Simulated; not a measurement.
A plane-wave DFT run (scalar-relativistic PAW potentials unless the input names others): input and command.

```yaml
crystal:
  lattice:
    - [0.0, 2.7701604146, 2.7701604146]
    - [2.7701604146, 0.0, 2.7701604146]
    - [2.7701604146, 2.7701604146, 0.0]
  atoms:
    - { symbol: In, position: [-0.0180494962, 0.0180494962, -0.0180494962] }
    - { symbol: P, position: [0.5, 0.5, 0.5] }
basis:
  ecutwfc: 420
kpoints:
  mp_grid: { grid: [18, 18, 18] }
hamiltonian:
  xc: pbe
scf:
  max_iter: 50
output:
  forces: true
  eigenvalues: true
  stress: true
```

```bash
dft run input.yaml --threads 2 --pin off --max-ram 5120MiB --backend cpu --events-out ev --progress --plain --runs-dir out
```

Q: Will this input run?

A: The program refuses it, because of no occupation method (scf.occupations: {"method": "gaussian", "width": 0.15} → not typed). With the sound run's settings it is accepted.

Abridged log:
```
Error: YAML parse error: `scf.occupations.method` is required: fixed only where the cell keeps a band gap throughout the run, explicit beside scf.occupations.values (under evaluate: without them), else a smearing such as fermi_dirac (scf.occupations.width is optional; its entry in the input reference gives the default)
```